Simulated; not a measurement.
## SiC with arsenic replacing Si: Gradients around a point defect

Defect: arsenic replacing Si, cell charge +1, 54 atoms; a supercell of SiC (zinc blende type, F-43m) built from a COD entry, with the ions relaxed around the defect (PBE).

Space group F-43m (No. 216); a = 13.0740 Å.

| site | Wyckoff | site symmetry | x | y | z |
| --- | --- | --- | --- | --- | --- |
| As | 4a | -43m | 0.0000 | 0.0000 | 0.0000 |
| Si2 | 48h | ..m | 0.1680 | 0.0010 | 0.1680 |
| Si5 | 16e | .3m | 0.3336 | 0.8336 | 0.1664 |
| Si9 | 16e | .3m | 0.6668 | 0.6668 | 0.3332 |
| Si15 | 24f | 2.mm | 0.5000 | 0.6663 | 0.5000 |
| C28 | 16e | .3m | 0.0852 | 0.9148 | 0.0852 |
| C29 | 24g | 2.mm | 0.2500 | 0.9163 | 0.2500 |
| C33 | 48h | ..m | 0.5833 | 0.7499 | 0.4167 |
| C41 | 16e | .3m | 0.4167 | 0.5833 | 0.4167 |
| C54 | 4c | -43m | 0.7500 | 0.2500 | 0.7500 |

One atom of each set is listed; the run and its k-mesh use a cell of 54 atoms with edges of 9.24, 9.24, 9.24 Å.

All values are calculated (DFT, PBE, plane waves and PAW (field gradients read without the response of the frozen cores, which leaves them typically 4 to 6 % off), scalar-relativistic, 420 eV cutoff, Γ-centred 3×3×3 k-points, Fermi–Dirac smearing 0.01 eV, cell charge +1), not measured.

Conventions: |V_zz| ≥ |V_yy| ≥ |V_xx|, η = (V_xx − V_yy)/V_zz, C_Q = eQV_zz/h.

Moments used: Q(75As) = 311.0 mb. A dash for C_Q marks nuclei without such a moment.

(1) List the sites by distance from the defect with their parameters.

## Answers

(1) The run is not spin-polarised.

```tsv
site	atoms alike	distance (Å)	V_zz (10²¹ V/m²)	η	C_Q (MHz)
As	1	0.00	0.00	–	0
C28	4	1.93	2.54	0.00	–
Si2	12	3.11	0.99	0.12	–
C33	12	3.61	-0.052	0.00	–
Si15	6	4.36	0.18	0.97	–
C29	6	4.75	-0.10	0.42	–
Si9	4	5.34	-0.15	0.00	–
Si5	4	5.34	-0.23	0.00	–
C54	1	5.66	0.00	–	–
C41	4	5.66	<0.005	–	–
```

In the pure host every site is cubic and has no gradient, so all of these come from the defect and its images.

The impurity has 4 C at 1.93 Å.

The defect repeats with the cell of 54 atoms, so it feels its images. C29, Si9, Si5, C54 and C41 lie about as near to a second image as to the first, so V_zz and η there (zeros too) aren't those beside a lone defect. The relaxation keeps the site symmetry -43m of the start, so the impurity can't leave its site; a start off the site could end lower. A uniform background compensates the cell's charge. The cell keeps the host's lattice, and with the defect in it the PBE pressure is 6 GPa (in a charged cell this depends on the convention for the mean potential). Where η is near 1 the sign of V_zz means little.

Cost: the run behind this (54 atoms in its input) took 23 s of wall time on 4 threads of Intel Xeon Platinum 8488C (Sapphire Rapids), with a peak memory of 2.3 GiB. Command: `dft run input.yaml --threads 4 --pin off --max-ram 8192MiB --backend cpu --events-out ev --progress --plain --runs-dir out`. The machine was shared, so the time is rough. The program was a development build.
